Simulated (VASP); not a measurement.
# NbP (I4_1/amd) in VASP: reference runs

How does NbP come out in PBE? The cell is run as given, then over a range of volumes.

Everything below comes from runs of VASP 6.6.1. Logs are shortened: lines on timing, memory, paths and dates and some standing lists are left out, and cuts for length are marked.

### 1 The crystal as given

It takes space group I4_1/amd (No. 141, tetragonal). The conventional cell has a = 3.325 Å, b = 3.325 Å, c = 11.380 Å, α = 90.00°, β = 90.00°, γ = 90.00°. Nb (site symmetry -4m2) has 4 P at 2.35 Å as nearest neighbours. P (site symmetry -4m2) is surrounded by 4 Nb at 2.35 Å.

Measurements of this composition are mostly on another form, of space group No. 109.

### 2 Single point, PBE

Input file INCAR:

```
PREC = Accurate
ENCUT = 520
EDIFF = 1E-7
ISMEAR = -1
SIGMA = 0.05
LREAL = False
LASPH = True
NELM = 60
ALGO = Normal
ISIF = 2
LWAVE = False
LCHARG = True
GGA = PE
LELF = True
LVHAR = True
NBANDS = 26
```

Input file KPOINTS:

```
Automatic mesh
0
Gamma
  11 11 11
```

Input file POSCAR:

```
NbP
1.0
   -1.6625000000      1.6625000000      5.6900000000
    1.6625000000     -1.6625000000      5.6900000000
    1.6625000000      1.6625000000     -5.6900000000
Nb P
2 2
Direct
    0.7500000000      0.2500000000      0.5000000000
    0.0000000000      0.0000000000      0.0000000000
    0.2500000000      0.7500000000      0.5000000000
    0.5000000000      0.5000000000      0.0000000000
```

Potentials or basis: VASP PAW PBE potentials, release 64 (Nb_sv, P).

Command:

```console
cat potpaw_PBE.64/Nb_sv/POTCAR potpaw_PBE.64/P/POTCAR > POTCAR
mpirun -np 1 vasp_std > vasp.out
```

OUTCAR:

```text
PREC = Accurate
   ENCUT = 520
   EDIFF = 1E-7
   ISMEAR = -1
   LREAL = False
   LASPH = True
   NELM = 60
   ISIF = 2
   GGA = PE

 ion  position               nearest neighbor table
   1  0.750  0.250  0.500-   3 2.35   3 2.35   3 2.35   3 2.35
   2  0.000  0.000  0.000-   4 2.35   4 2.35   4 2.35   4 2.35
   3  0.250  0.750  0.500-   1 2.35   1 2.35   1 2.35   1 2.35
   4  0.500  0.500  0.000-   2 2.35   2 2.35   2 2.35   2 2.35

  LATTYP: Found a body centered tetragonal cell.
 ALAT       =     3.3250000000
 C/A-ratio  =     3.4225563910

  Lattice vectors:

 A1 = (  -1.6625000000,   1.6625000000,   5.6900000000)
 A2 = (   1.6625000000,  -1.6625000000,   5.6900000000)
 A3 = (   1.6625000000,   1.6625000000,  -5.6900000000)

Analysis of symmetry for initial positions (statically):
=====================================================================
 Subroutine PRICEL returns:
 Original cell was already a primitive cell.

 Routine SETGRP: Setting up the symmetry group for a
 body centered tetragonal supercell.

 Subroutine GETGRP returns: Found 16 space group operations
 (whereof  8 operations were pure point group operations)
 out of a pool of 16 trial point group operations.

The static configuration has the point symmetry D_2d.
 The point group associated with its full space group is D_4h.

Analysis of symmetry for dynamics (positions and initial velocities):
=====================================================================
 Subroutine PRICEL returns:
 Original cell was already a primitive cell.

 Routine SETGRP: Setting up the symmetry group for a
 body centered tetragonal supercell.

 Subroutine GETGRP returns: Found 16 space group operations
 (whereof  8 operations were pure point group operations)
 out of a pool of 16 trial point group operations.

The dynamic configuration has the point symmetry D_2d.
 The point group associated with its full space group is D_4h.

 Subroutine INISYM returns: Found 16 space group operations
 (whereof  8 operations are pure point group operations),
 and found     1 'primitive' translations

----------------------------------------------------------------------------------------

                                     Primitive cell

  volume of cell :      62.9065

  direct lattice vectors                    reciprocal lattice vectors
    -1.662500000  1.662500000  5.690000000     0.000000000  0.300751880  0.087873462
     1.662500000 -1.662500000  5.690000000     0.300751880  0.000000000  0.087873462
     1.662500000  1.662500000 -5.690000000     0.300751880  0.300751880  0.000000000

  length of vectors
     6.156615344  6.156615344  6.156615344     0.313326409  0.313326409  0.425327387

  position of ions in fractional coordinates (direct lattice)
     0.750000000  0.250000000  0.500000000
     0.000000000  0.000000000  0.000000000
     0.250000000  0.750000000  0.500000000
     0.500000000  0.500000000  0.000000000

  ion indices of the primitive-cell ions
   primitive index   ion index
                 1           1
                 2           2
                 3           3
                 4           4

----------------------------------------------------------------------------------------

 KPOINTS: Automatic mesh

Automatic generation of k-mesh.
 Grid dimensions read from file:
 generate k-points for:   11   11   11

 Generating k-lattice:

  Cartesian coordinates                     Fractional coordinates (reciprocal lattice)
     0.000000000  0.027341080  0.007988497     0.090909091  0.000000000  0.000000000
     0.027341080  0.000000000  0.007988497     0.000000000  0.090909091  0.000000000
     0.027341080  0.027341080  0.000000000     0.000000000  0.000000000  0.090909091

  Length of vectors
     0.028484219  0.028484219  0.038666126

  Shift w.r.t. Gamma in fractional coordinates (k-lattice)
     0.000000000  0.000000000  0.000000000

 Subroutine IBZKPT returns following result:
 ===========================================

 Found    126 irreducible k-points:

 Following reciprocal coordinates:
            Coordinates               Weight
  0.000000  0.000000  0.000000      1.000000
  0.090909  0.000000  0.000000      8.000000
  0.181818  0.000000  0.000000      8.000000
  0.272727 -0.000000  0.000000      8.000000
  0.363636  0.000000  0.000000      8.000000
  0.454545  0.000000  0.000000      8.000000
[... 16 lines left out ...]
 -0.272727  0.181818 -0.000000     16.000000
 -0.181818  0.181818  0.000000      4.000000
 [... further k-points ...]
   k-points           NKPTS =    126   k-points in BZ     NKDIM =    126   number of bands    NBANDS=     26
   number of dos      NEDOS =    301   number of ions     NIONS =      4
   total plane-waves  NPLWV = 110592
   dimension x,y,z NGX =    48 NGY =   48 NGZ =   48
   dimension x,y,z NGXF=    96 NGYF=   96 NGZF=   96
   ions per type =               2   2
   NGX,Y,Z   is equivalent  to a cutoff of  12.96, 12.96, 12.96 a.u.
   NGXF,Y,Z  is equivalent  to a cutoff of  25.92, 25.92, 25.92 a.u.
 SYSTEM =  unknown system
   PREC   = accura    normal or accurate (medium, high low for compatibility)
   ISTART =      0    job   : 0-new  1-cont  2-samecut
   ICHARG =      2    charge: 1-file 2-atom 10-const
   ISPIN  =      1    spin polarized calculation?
   LNONCOLLINEAR =      F non collinear calculations
   LSORBIT =      F    spin-orbit coupling
   LASPH  =      T    aspherical Exc in radial PAW
   ENCUT  =  520.0 eV  38.22 Ry    6.18 a.u.  11.45 11.45 11.45*2*pi/ulx,y,z
   NELM   =     60;   NELMIN=  2; NELMDL= -5     # of ELM steps
   EDIFF  = 0.1E-06   stopping-criterion for ELM
   LREAL  =      F    real-space projection
   EDIFFG = 0.1E-05   stopping-criterion for IOM
   NSW    =      0    number of steps for IOM
   IBRION =     -1    ionic relax: 0-MD 1-quasi-New 2-CG
   NFREE  =      0    steps in history (QN), initial steepest desc. (CG)
   ISIF   =      2    stress and relaxation
   ISYM   =      2    0-nonsym 1-usesym 2-fastsym
   POTIM  = 0.5000    time-step for ionic-motion
   TEBEG  =    0.0;   TEEND  =   0.0 temperature during run
   PSTRESS=    0.0 pullay stress
   NELECT =      36.0000    total number of electrons
   NUPDOWN=      -1.0000    fix difference up-down
   EMIN   =  10.00;   EMAX   =-10.00  energy-range for DOS
   EFERMI =   0.00;   METHOD = LEGACY
   ISMEAR =    -1;   SIGMA  =   0.05  broadening in eV -4-tet -1-fermi 0-gaus
   EFERMI_NEDOS =   21; number of points for ismear=-14 and -15
   IALGO  =     38    algorithm
   IMIX   =      4    mixing-type and parameters
     AMIX     =   0.40;   BMIX     =  1.00
     AMIX_MAG =   1.60;   BMIX_MAG =  1.00
  volume/ion in A,a.u.               =      15.73       106.13
  Fermi-wavevector in a.u.,A,eV,Ry     =   1.359181  2.568479 25.135018  1.847372
  Thomas-Fermi vector in A             =   2.485950
   LORBIT       =      0    0 simple, 1 ext, 2 COOP (PROOUT), +10 PAW based schemes
   GGA     = PE    functional components
[... 5 lines left out ...]
 non-spin polarized calculation
  energy-cutoff  :      520.00
  volume of cell :       62.91
 maximum number of plane-waves:      1712
 NGX is ok and might be reduce to    48
   NGX = 23   NGY = 23   NGZ = 23

 number of electron      36.0000000 magnetization

 Free energy of the ion-electron system (eV)
  ---------------------------------------------------
  ext. energy  EPLUGINS =         0.00000000
  ---------------------------------------------------
  free energy    TOTEN  =       -32.07537700 eV

  energy without entropy =      -32.05499841  energy(sigma->0) =      -32.06518770

 E-fermi :  11.3071     XC(G=0): -12.0622

 val. band max:       11.3067532859   @ k =  -0.0909   0.0909   0.0000
 cond. band min:      11.3143618948   @ k =  -0.4545   0.4545   0.3636
 fundamental gap:      0.0076086089
 Fermi energy:        11.3070984887

 k-point     1 :       0.0000    0.0000    0.0000
  band No.  band energies     occupation
      1     -43.7646      2.00000
      2     -43.7257      2.00000
      3     -19.9374      2.00000
      4     -19.9374      2.00000
      5     -19.9169      2.00000
      6     -19.9169      2.00000
[... 18 lines left out ...]
     25      12.7610      0.00000
     26      14.7117      0.00000

 k-point     2 :       0.0909    0.0000    0.0000
  band No.  band energies     occupation
      1     -43.7623      2.00000
      2     -43.7246      2.00000
      3     -19.9654      2.00000
      4     -19.9487      2.00000
      5     -19.9359      2.00000
      6     -19.9126      2.00000
[... 18 lines left out ...]
     25      13.2634      0.00000
     26      14.9855      0.00000

 k-point     3 :       0.1818    0.0000    0.0000
  band No.  band energies     occupation
      1     -43.7558      2.00000
      2     -43.7215      2.00000
      3     -20.0413      2.00000
      4     -20.0242      2.00000
      5     -19.9312      2.00000
      6     -19.9016      2.00000
[... 18 lines left out ...]
     25      14.6759      0.00000
     26      15.3628      0.00000

 k-point     4 :       0.2727   -0.0000    0.0000
  band No.  band energies     occupation
      1     -43.7470      2.00000
      2     -43.7178      2.00000
      3     -20.1412      2.00000
      4     -20.1172      2.00000
      5     -19.9241      2.00000
      6     -19.8881      2.00000
[... 18 lines left out ...]
     25      16.0900      0.00000
     26      16.5369      0.00000
[... 496 lines left out ...]
      1     -43.7322      2.00000
      2     -43.7090      2.00000
      3     -20.2057      2.00000
      4     -20.1859      2.00000
      5     -20.0043      2.00000
      6     -19.9800      2.00000
[... 18 lines left out ...]
     25      16.2795      0.00000
     26      16.9707      0.00000

 k-point    23 :      -0.2727    0.1818   -0.0000
  band No.  band energies     occupation
      1     -43.7405      2.00000
      2     -43.7120      2.00000
      3     -20.1160      2.00000
      4     -20.1081      2.00000
      5     -20.0125      2.00000
      6     -19.9966      2.00000
[... 18 lines left out ...]
     25      15.3968      0.00000
     26      16.1045      0.00000

 k-point    24 :      -0.1818    0.1818    0.0000
  band No.  band energies     occupation
      1     -43.7486      2.00000
      2     -43.7160      2.00000
      3     -20.0274      2.00000
      4     -20.0200      2.00000
      5     -20.0181      2.00000
      6     -20.0085      2.00000
[... 18 lines left out ...]
     25      14.3591      0.00000
     26      15.9148      0.00000

 [... further k-points ...]

------------------------ aborting loop because EDIFF is reached ----------------------------------------

  FORCE on cell =-STRESS in cart. coord.  units (eV):
  Direction    XX          YY          ZZ          XY          YZ          ZX
  --------------------------------------------------------------------------------------
  -------------------------------------------------------------------------------------
  Total       13.1986712     13.1986712     -4.4506536      0.0000000     -0.0000000      0.0000000
  in kB      336.1593742    336.1593742   -113.3545110      0.0000000     -0.0000000      0.0000000
  external PRESSURE =     186.3214125 kB  Pullay stress =       0.0000000 kB

 VOLUME and BASIS-vectors are now :
 -----------------------------------------------------------------------------
  energy-cutoff  :      520.00
  volume of cell :       62.91
      direct lattice vectors                 reciprocal lattice vectors
    -1.662500000  1.662500000  5.690000000     0.000000000  0.300751880  0.087873462
     1.662500000 -1.662500000  5.690000000     0.300751880  0.000000000  0.087873462
     1.662500000  1.662500000 -5.690000000     0.300751880  0.300751880  0.000000000

 POSITION                                       TOTAL-FORCE (eV/Angst)
 -----------------------------------------------------------------------------------
     -0.00000      1.66250      2.84500        -0.000000      0.000000     -0.000000
      0.00000      0.00000      0.00000         0.000000     -0.000000      0.000000
      1.66250     -0.00000      2.84500        -0.000000     -0.000000      0.000000
      0.00000      0.00000      5.69000         0.000000      0.000000      0.000000
 -----------------------------------------------------------------------------------
    total drift:                                0.000000     -0.000000      0.000000

  FREE ENERGIE OF THE ION-ELECTRON SYSTEM (eV)
  ---------------------------------------------------
  free  energy   TOTEN  =       -32.0753769971 eV

  energy  without entropy=      -32.0549984071  energy(sigma->0) =      -32.06518770
```

Wall time 7.4 min (1 thread of Intel Xeon Platinum 8559C (Emerald Rapids), shared host); peak memory 0.42 GiB.

What came out:

```
Free energy            : -32.0754 eV
Pressure               : 18.6 GPa
Band gap on the k mesh : none (metal or under the smearing width)
```

Caveat: so large a pressure means that the cell lies far from this level's equilibrium, or that cutoff or potentials fall short.

### 3 Equation of state, PBE, 14.78 Å³/atom (volume scaled by 0.94)

Input file INCAR:

```
SYSTEM = NbP
PREC = Accurate
ENCUT = 520
EDIFF = 1E-7
ISMEAR = -1
SIGMA = 0.05
LREAL = .False.
LASPH = .True.
NELM = 100
ALGO = Normal
ISIF = 2
LWAVE = .False.
LCHARG = .False.
GGA = PE
NBANDS = 26
```

Input file KPOINTS:

```
regular mesh
0
Gamma
  11 11 11
  0 0 0
```

Input file POSCAR:

```
NbP
1.0
   -1.6285619057      1.6285619057      5.5738449586
    1.6285619057     -1.6285619057      5.5738449586
    1.6285619057      1.6285619057     -5.5738449586
Nb P
2 2
Direct
    0.7500000000      0.2500000000      0.5000000000
    0.0000000000      0.0000000000      0.0000000000
    0.2500000000      0.7500000000      0.5000000000
    0.5000000000      0.5000000000      0.0000000000
```

Potentials or basis: VASP PAW PBE potentials, release 64 (Nb_sv, P).

Command:

```console
cat potpaw_PBE.64/Nb_sv/POTCAR potpaw_PBE.64/P/POTCAR > POTCAR
mpirun -np 1 vasp_std > vasp.out
```

Wall time 7.8 min (1 thread of Intel Xeon Platinum 8559C (Emerald Rapids), shared host); peak memory 0.41 GiB.

The run converged. Its results:

| Quantity | Value |
| --- | --- |
| Free energy | -31.4605 eV |
| Pressure | 34.1 GPa |
| Band gap on the k mesh | none (metal or under the smearing width) |

### 4 Equation of state, PBE, 15.10 Å³/atom (volume scaled by 0.96)

Input file INCAR:

```
SYSTEM = NbP
  PREC = Accurate
  ENCUT = 520
  EDIFF = 1E-7
  ISMEAR = -1
  SIGMA = 0.05
  LREAL = .FALSE.
  LASPH = .TRUE.
  NELM = 60
  ALGO = Normal
  ISIF = 2
  LWAVE = .FALSE.
  LCHARG = .FALSE.
  GGA = PE
  NBANDS = 26
```

Input file KPOINTS:

```
regular mesh
0
G
  11 11 11
  0 0 0
```

Input file POSCAR:

```
NbP
1.0
   -1.6400310294      1.6400310294      5.6130986812
    1.6400310294     -1.6400310294      5.6130986812
    1.6400310294      1.6400310294     -5.6130986812
Nb P
2 2
Direct
    0.7500000000      0.2500000000      0.5000000000
    0.0000000000      0.0000000000      0.0000000000
    0.2500000000      0.7500000000      0.5000000000
    0.5000000000      0.5000000000      0.0000000000
```

Command:

```console
cat potpaw_PBE.64/Nb_sv/POTCAR potpaw_PBE.64/P/POTCAR > POTCAR
mpirun -np 1 vasp_std > vasp.out
```

Wall time 8 min (1 thread of Intel Xeon Platinum 8559C (Emerald Rapids), shared host); peak memory 0.41 GiB.

The run converged. Its results:

- Free energy: -31.7066 eV
- Pressure: 28.5 GPa
- Band gap on the k mesh: none (metal or under the smearing width)

### 5 Equation of state, PBE, 15.41 Å³/atom (volume scaled by 0.98)

Input file INCAR:

```
SYSTEM = NbP
PREC = Accurate
ENCUT = 520
EDIFF = 1E-7
ISMEAR = -1
SIGMA = 0.05
LREAL = .FALSE.
LASPH = .TRUE.
NELM = 80
ALGO = Normal
ISIF = 2
LWAVE = .FALSE.
LCHARG = .FALSE.
GGA = PE
NBANDS = 26
```

KPOINTS is that of step 4.

Input file POSCAR:

```
NbP
1.0
   -1.6513419457      1.6513419457      5.6518109299
    1.6513419457     -1.6513419457      5.6518109299
    1.6513419457      1.6513419457     -5.6518109299
Nb P
2 2
Direct
    0.7500000000      0.2500000000      0.5000000000
    0.0000000000      0.0000000000      0.0000000000
    0.2500000000      0.7500000000      0.5000000000
    0.5000000000      0.5000000000      0.0000000000
```

Command:

```console
cat potpaw_PBE.64/Nb_sv/POTCAR potpaw_PBE.64/P/POTCAR > POTCAR
mpirun -np 1 vasp_std > vasp.out
```

Wall time 9.3 min (1 thread of Intel Xeon Platinum 8559C (Emerald Rapids), shared host); peak memory 0.42 GiB.

The run converged. Its results:

| Item | Value |
| --- | --- |
| Free energy | -31.9103 eV |
| Pressure | 23.3 GPa |
| Band gap on the k mesh | none (metal or under the smearing width) |

### 6 Equation of state, PBE, 16.04 Å³/atom (volume scaled by 1.02)

Input file INCAR:

```
SYSTEM = NbP
  ALGO = Normal
  EDIFF = 1E-7
  ENCUT = 520
  GGA = PE
  ISIF = 2
  ISMEAR = -1
  LASPH = .TRUE.
  LCHARG = .FALSE.
  LREAL = .FALSE.
  LWAVE = .FALSE.
  NBANDS = 26
  NELM = 80
  PREC = Accurate
  SIGMA = 0.05
```

Input file KPOINTS:

```
k-points
0
G
  11 11 11
  0 0 0
```

Input file POSCAR:

```
NbP
1.0
   -1.6735102546      1.6735102546      5.7276832174
    1.6735102546     -1.6735102546      5.7276832174
    1.6735102546      1.6735102546     -5.7276832174
Nb P
2 2
Direct
    0.7500000000      0.2500000000      0.5000000000
    0.0000000000      0.0000000000      0.0000000000
    0.2500000000      0.7500000000      0.5000000000
    0.5000000000      0.5000000000      0.0000000000
```

Potentials or basis: VASP PAW PBE potentials, release 64 (Nb_sv, P).

Command:

```console
cat potpaw_PBE.64/Nb_sv/POTCAR potpaw_PBE.64/P/POTCAR > POTCAR
mpirun -np 1 vasp_std > vasp.out
```

It took 8.3 min on 1 thread of Intel Xeon Platinum 8559C (Emerald Rapids), shared host; peak memory 0.42 GiB.

Results (log left out):

```
Free energy            : -32.2054 eV
Pressure               : 14.4 GPa
Band gap on the k mesh : none (metal or under the smearing width)
```

### 7 Equation of state, PBE, 16.36 Å³/atom (volume scaled by 1.04)

Input file INCAR:

```
SYSTEM = NbP
  PREC = Accurate
  ENCUT = 520
  EDIFF = 1E-7
  ISMEAR = -1
  SIGMA = 0.05
  LREAL = .FALSE.
  LASPH = .TRUE.
  NELM = 80
  ALGO = Normal
  ISIF = 2
  LWAVE = .FALSE.
  LCHARG = .FALSE.
  GGA = PE
  NBANDS = 26
```

Input file KPOINTS:

```
Automatic mesh
0
G
  11 11 11
  0 0 0
```

Input file POSCAR:

```
NbP
1.0
   -1.6843775089      1.6843775089      5.7648770077
    1.6843775089     -1.6843775089      5.7648770077
    1.6843775089      1.6843775089     -5.7648770077
Nb P
2 2
Direct
    0.7500000000      0.2500000000      0.5000000000
    0.0000000000      0.0000000000      0.0000000000
    0.2500000000      0.7500000000      0.5000000000
    0.5000000000      0.5000000000      0.0000000000
```

Command:

```console
cat potpaw_PBE.64/Nb_sv/POTCAR potpaw_PBE.64/P/POTCAR > POTCAR
mpirun -np 1 vasp_std > vasp.out
```

Run time: 5.1 min. Hardware: 1 thread of Intel Xeon Platinum 8559C (Emerald Rapids), shared host; peak memory 0.42 GiB.

Results (log left out):

```yaml
Free_energy: -32.3036 eV
Pressure: 10.5 GPa
Band_gap_on_the_k_mesh: none (metal or under the smearing width)
```

### 8 Equation of state, PBE

Potentials or basis: VASP PAW PBE potentials, release 64 (Nb_sv, P).

No new run: the results of the series are fitted here.

Results:

| Quantity | Value |
| --- | --- |
| Equilibrium volume | 17.40 Å³/atom (rough: see the caveat) |
| Bulk modulus at fixed shape and positions | 150 GPa (rough) |

Energy against volume, from the lowest point:
```
volume (Å³/atom)  energy (meV/atom)
          14.783             210.78
          15.098             149.24
          15.412              98.32
          15.727              57.05
          16.041              24.53
          16.356               0.00
```

Caveat: the minimum lies near or beyond the end of the volumes run; the cell was scaled at fixed shape and fractional positions, which overstates the stiffness of a crystal with free parameters, most of all of layers and chains.
